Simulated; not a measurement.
# Run on CrBr₂ (C2/m) — exchange couplings and spin waves by the force theorem

Level of theory: DFT, PBEsol, PAW with the program's default frozen-core files, scalar-relativistic.

Command: `dft run input.yaml --threads 2 --pin off --max-ram 6144MiB --backend cpu --events-out ev --progress --plain --runs-dir out`

```yaml
crystal:
  lattice:
    - [3.744669, -1.831055, 0.0]
    - [3.744669, 1.831055, 0.0]
    - [-0.726847, 0.0, 6.465946]
  atoms:
    - { symbol: Cr, position: [0.0, 0.0, 0.0], spin: 3.5 }
    - { symbol: Br, position: [0.645774, 0.645774, 0.233228] }
    - { symbol: Br, position: [0.354226, 0.354226, 0.766772] }
magnetization:
  spin_polarized: true
kpoints:
  mp_grid: { grid: [12, 12, 5] }
  band_path:
    path:
      - [0.0, 0.0, 0.0]
      - [-0.310529827, 0.310529827, 0.0]
      - [-0.689470173, -0.310529827, 0.0]
      - [-0.5, -0.5, 0.0]
      - [0.0, 0.0, 0.0]
      - [-0.5, -0.5, 0.5]
      - [-0.6972530148, -0.3027469852, 0.5]
      - [-0.3027469852, 0.3027469852, 0.5]
      - [0.0, 0.0, 0.5]
    npoints: 8
scf:
  occupations: { method: fermi_dirac, width: 0.03 }
  lower_state_search: "off"
hamiltonian:
  xc: pbesol
  pseudopotentials: { kind: paw }
output:
  eigenvalues: false
  eigenstates:
    nscf_kmesh: { grid: [12, 12, 5] }
    top_band: c47
    exchange_couplings: { magnetic: [{ species: Cr }] }
```

The program prints:

```
settings of this run that can trade accuracy for cost: output.eigenvalues: false. Do not mix this run's numbers with those of runs without the same settings; the input reference describes each key
Engine: dft
Pseudopotentials: kind: paw
Pseudopotential: Cr, paw, valence charge 14, recommended cutoff 420 eV (normal), Cr.paw
Pseudopotential: Br, paw, valence charge 7, recommended cutoff 420 eV (normal), Br.paw
Functional definition: PBEsol
  exchange = pbesol_x
  correlation = pbesol_c
Crystal: 3 atoms, lattice volume = 88.670 Å³
Basis set: ecut = 420 eV, 1723 PW (Γ)
Bands: 20, of which v1, the nominal top of the filled ones, is band 14 counted from 1 (13 counted from 0)
Symmetry: 4 space group operations
Space group: C2/m (ITA 12), of the structure as read, at distance tolerance 4.5e-5 Å
Magnetic group: BNS 12.58 (UNI 65), of the structure as read, at distance tolerance 4.5e-5 Å
k-points: 199 of 720
Non-local potential: Cr, projectors of the file, l = 0: 3, l = 1: 2, l = 2: 3, l = 3: 1
Non-local potential: Br, projectors of the file, l = 0: 2, l = 1: 2, l = 2: 2
PAW form: soft (Blöchl's): semilocal exchange-correlation on the pseudo side does not see the compensation charge
PAW frozen core: Cr, regenerated for the run's functional, and the local potential with it (the file was generated under x = pbe(κ = 0.804, μ = 0.2195149727645171), c = pbe(β = 0.06672455060314922))
PAW frozen core: Br, regenerated for the run's functional, and the local potential with it (the file was generated under x = pbe(κ = 0.804, μ = 0.2195149727645171), c = pbe(β = 0.06672455060314922))
PAW one-centre angular grid: Cr, 590 points (default); XC on 64 Gauss nodes
PAW one-centre angular grid: Br, 110 points (default); XC on 64 Gauss nodes
Initial density: superposition of atomic densities (chi_scale 0.1, normalization cell, long waves kept (reshape's long-wave potential 0.18 eV rms))
Starting moments: Σ|m| = 3.5 μB on 1 of 3 sites
Initial wavefunctions: pseudopotential atomic-orbital guess
Functional: x = pbesol(κ = 0.804, μ = 0.12345679012345678), c = pbesol(β = 0.046)
SCF iter   1: F=—  HF=-8825.254991 eV  |F-HF|=—  |Δ(HF+E_count)|=         —  Δρ=7.37e-2 (↑7.37e-2 ↓2.10e-2)  dr2=1.24e1  dr2_m=9.56e-1  M=4.000 μB ∫|m|=4.235 μB  β_m=0.30  ethr=3.10e-3  ⟨swp⟩=6.4  Hψ=39788  notcnv=0
[...]
Harris-Foulkes:  -8823.697503 eV  (|F-HF|=1.44e-9)
Internal energy: -8823.697489 eV  (E = F + TS)
E sigma→0 (E₀):  -8823.697496 eV
Entropy (-TS):   -0.000014 eV (-0.005 meV/atom)
Fermi energy:    4.800486 eV
--- Per-component energies (eV) ---
  E_band       = -375.238106
  E_kinetic    = 606.251598
  E_local      = -3158.279155  (includes V_loc(G=0)·N_el)
  E_nonlocal   = 228.523882
  E_hartree    = 1299.013080
  E_xc         = -657.803470
  E_vxc        = -380.107988  (∫ρ·V_xc dr)
  E_paw        = -5578.411988  (= ΣΔE_a)
  E_vpaw       = -269.649817  (= ΣTr[D̂ρ^β])
  E_aug_tail   = 0.000341  (compensation charges beyond the density's cutoff)
  E_ewald      = -1563.336315
  E_core_change = 0.344540  (= ΣΔE_core)
  E_smearing   = -0.000014  (= −TS)
  E_closure    = 0.000000  (closes the sum)
  Σ components = -8823.697503   (vs F -8823.697503, Δ=0.00e0)
--- Band table (eV; the first three rows and the last of 398) ---
  k-point 0 ↑: bands = ["-67.7835", "-39.3977", "-39.3956", "-39.0562", "-11.3042", "-10.7139", "-0.9398", "0.7012", "0.8725", "2.1814", "2.1826", "2.2661", "3.0714", "3.5205", "3.6362", "4.4591", "5.5494", "7.0427", "8.2090", "10.9447"]
  k-point 1 ↑: bands = ["-67.7835", "-39.3977", "-39.3956", "-39.0562", "-11.2783", "-10.7466", "-0.7955", "0.7101", "0.8824", "1.9195", "2.1602", "2.1646", "3.0998", "3.5200", "3.6400", "4.4875", "5.5769", "7.4209", "8.2575", "10.8845"]
  k-point 2 ↑: bands = ["-67.7835", "-39.3977", "-39.3956", "-39.0562", "-11.2281", "-10.8075", "-0.4928", "0.7249", "0.9026", "1.3606", "2.1257", "2.1283", "3.1197", "3.5194", "3.6444", "4.5251", "5.6215", "8.1099", "8.3497", "10.6487"]
  k-point 198 ↓: bands = ["-64.0998", "-35.9721", "-35.9666", "-34.9808", "-10.9491", "-10.7227", "-0.6707", "-0.0198", "1.2506", "1.4340", "1.8301", "1.8395", "5.9807", "7.1473", "7.4048", "7.4567", "7.8043", "9.1490", "9.5494", "11.2724"]
settings of this run that can trade accuracy for cost: output.eigenvalues: false. Do not mix this run's numbers with those of runs without the same settings; the input reference describes each key
```

exchange_couplings.tsv:

```
# site	partner	cell_1	cell_2	cell_3	displacement_x_ang	displacement_y_ang	displacement_z_ang	distance_ang	coupling_mev
# format = dft-exchange-couplings/3
# nscf_kmesh_grid = 12 12 5
# n_bands = 61
# mesh_fermi_ev = 4.8005
# occupation_method = fermi_dirac
# smearing_width_ev = 0.03
# xc_rung = gga
# a1_ang = 3.7447 -1.8311 0
# a2_ang = 3.7447 1.8311 0
# a3_ang = -0.72685 0 6.4659
# atom = 0 Cr magnetic 0 0 0 3.9881 7.1257 0.029818 -
# atom = 1 Br relaxed 0.64577 0.64577 0.23323 0.0082357 0.019316 -0.00055751 -
# atom = 2 Br relaxed 0.35423 0.35423 0.76677 0.0082357 0.019316 -0.00055751 -
# moments = constrained
# kernel_scale = 1.0009
# constrained_moments_mub = 3.4983
# turning_moments_mub = 4.0046
# field_residual = 0.0020414
# moved_by_upper_bands = 0.028981
# mean_field_moved_by_upper_bands = 0.030954
# mean_field_temperature_k = 63.389
# mean_field_q_frac = 0.33333 -0.33333 0.4
# no_ordering_temperature = state_not_lowest
# no_stiffness = state_not_lowest
# whole_within_ang = 16.267
0	0	-1	1	0	0	3.6621	0	3.6621	-3.8372
0	0	1	-1	0	0	-3.6621	0	3.6621	-3.8372
0	0	-1	0	0	-3.7447	1.8311	0	4.1684	-2.1313
0	0	0	-1	0	-3.7447	-1.8311	0	4.1684	-2.1313
0	0	0	1	0	3.7447	1.8311	0	4.1684	-2.1313
0	0	1	0	0	3.7447	-1.8311	0	4.1684	-2.1313
0	0	0	0	-1	0.72685	0	-6.4659	6.5067	-0.0042636
0	0	0	0	1	-0.72685	0	6.4659	6.5067	-0.0042636
0	0	-2	1	0	-3.7447	5.4932	0	6.6481	-0.025336
0	0	-1	2	0	3.7447	5.4932	0	6.6481	-0.025336
0	0	1	-2	0	-3.7447	-5.4932	0	6.6481	-0.025336
0	0	2	-1	0	3.7447	-5.4932	0	6.6481	-0.025336
0	0	-2	2	0	7.1054e-15	7.3242	0	7.3242	-0.40451
0	0	2	-2	0	7.1054e-15	-7.3242	0	7.3242	-0.40451
0	0	-1	0	-1	-3.0178	1.8311	-6.4659	7.3667	0.051173
0	0	0	-1	-1	-3.0178	-1.8311	-6.4659	7.3667	0.051173
0	0	0	1	1	3.0178	1.8311	6.4659	7.3667	0.051173
0	0	1	0	1	3.0178	-1.8311	6.4659	7.3667	0.051173
0	0	-1	1	-1	0.72685	3.6621	-6.4659	7.4664	0.023331
[...]
```

magnon_bands.tsv:

```
# distance_inv_ang	q_1	q_2	q_3	is_on_mesh	least_cost_mev	mode	energy_mev	sense
# format = dft-magnon-bands/1
# nscf_kmesh_grid = 12 12 5
# whole_turn_by_bands_mev = 14.351
# magnetic_atoms = 0
# least_rotation_mev = -24.68
# least_rotation_q_frac = 0.33333 -0.33333 0.4
# least_rotation_pattern = 1 0
0	0	0	0	1	0	1	0	1
0.1332	-0.038816	0.038816	0	0	-1.4583	1	-1.4566	1
0.26639	-0.077632	0.077632	0	0	-5.2791	1	-5.273	1
0.39959	-0.11645	0.11645	0	0	-10.184	1	-10.172	1
0.53278	-0.15526	0.15526	0	0	-14.941	1	-14.924	1
0.66598	-0.19408	0.19408	0	0	-18.864	1	-18.842	1
0.79918	-0.2329	0.2329	0	0	-21.787	1	-21.762	1
0.93237	-0.27171	0.27171	0	0	-23.722	1	-23.695	1
1.0656	-0.31053	0.31053	0	0	-24.567	1	-24.538	1
1.1832	-0.3579	0.2329	0	0	-24.341	1	-24.314	1
1.3008	-0.40526	0.15526	0	0	-24.051	1	-24.023	1
1.4184	-0.45263	0.077632	0	0	-23.862	1	-23.835	1
1.536	-0.5	0	0	1	-23.801	1	-23.774	1
1.6536	-0.54737	-0.077632	0	0	-23.862	1	-23.835	1
1.7712	-0.59474	-0.15526	0	0	-24.051	1	-24.023	1
1.8889	-0.6421	-0.2329	0	0	-24.341	1	-24.314	1
2.0065	-0.68947	-0.31053	0	0	-24.567	1	-24.538	1
2.0877	-0.66579	-0.33421	0	0	-24.451	1	-24.423	1
2.169	-0.6421	-0.3579	0	0	-23.817	1	-23.79	1
2.2503	-0.61842	-0.38158	0	0	-22.701	1	-22.675	1
2.3316	-0.59474	-0.40526	0	0	-21.228	1	-21.203	1
2.4128	-0.57105	-0.42895	0	0	-19.619	1	-19.596	1
2.4941	-0.54737	-0.45263	0	0	-18.159	1	-18.138	1
2.5754	-0.52368	-0.47632	0	0	-17.137	1	-17.117	1
2.6566	-0.5	-0.5	0	1	-16.77	1	-16.751	1
2.7622	-0.4375	-0.4375	0	0	-16.033	1	-16.014	1
2.8677	-0.375	-0.375	0	0	-13.982	1	-13.966	1
2.9732	-0.3125	-0.3125	0	0	-11.041	1	-11.029	1
3.0787	-0.25	-0.25	0	1	-7.7575	1	-7.7486	1
3.1843	-0.1875	-0.1875	0	0	-4.6576	1	-4.6523	1
3.2898	-0.125	-0.125	0	0	-2.1607	1	-2.1582	1
3.3953	-0.0625	-0.0625	0	0	-0.55349	1	-0.55286	1
3.5009	0	0	0	1	0	1	0	1
3.6166	-0.0625	-0.0625	0.0625	0	-0.59276	1	-0.59208	1
3.7323	-0.125	-0.125	0.125	0	-2.2776	1	-2.275	1
3.8481	-0.1875	-0.1875	0.1875	0	-4.8217	1	-4.8162	1
3.9638	-0.25	-0.25	0.25	0	-7.9271	1	-7.918	1
[...]
```

In the table E = −Σ J e_i·e_j over ordered pairs, so positive J favours parallel moments; the file's long notes are left out. The flag state_not_lowest says that some rotation lowers the energy by these couplings, so the mean-field temperature in the header isn't an ordering temperature of this state, and negative spin-wave energies mark the unstable rotations. Convergence in k wasn't tested.

Site moments (μB): Cr1 3.50, Br2 -0.02, Br3 -0.02. Cell moment 4.00 μB.

The magnetic group in the log treats spin as a scalar label, without spin–orbit coupling.

The PAW files were made with PBE; the program remakes their cores once for the run's functional and then keeps them frozen. The runs typed with the search for lower states off end where their start leads. The magnetic state is the one that this cell and start allow. It needn't be the compound's measured order, which may need a larger cell or be absent.

It took 4.6 min on 2 threads of Intel(R) Xeon(R) 6975P-C (Granite Rapids) (shared host), peak memory 1.9 GiB.
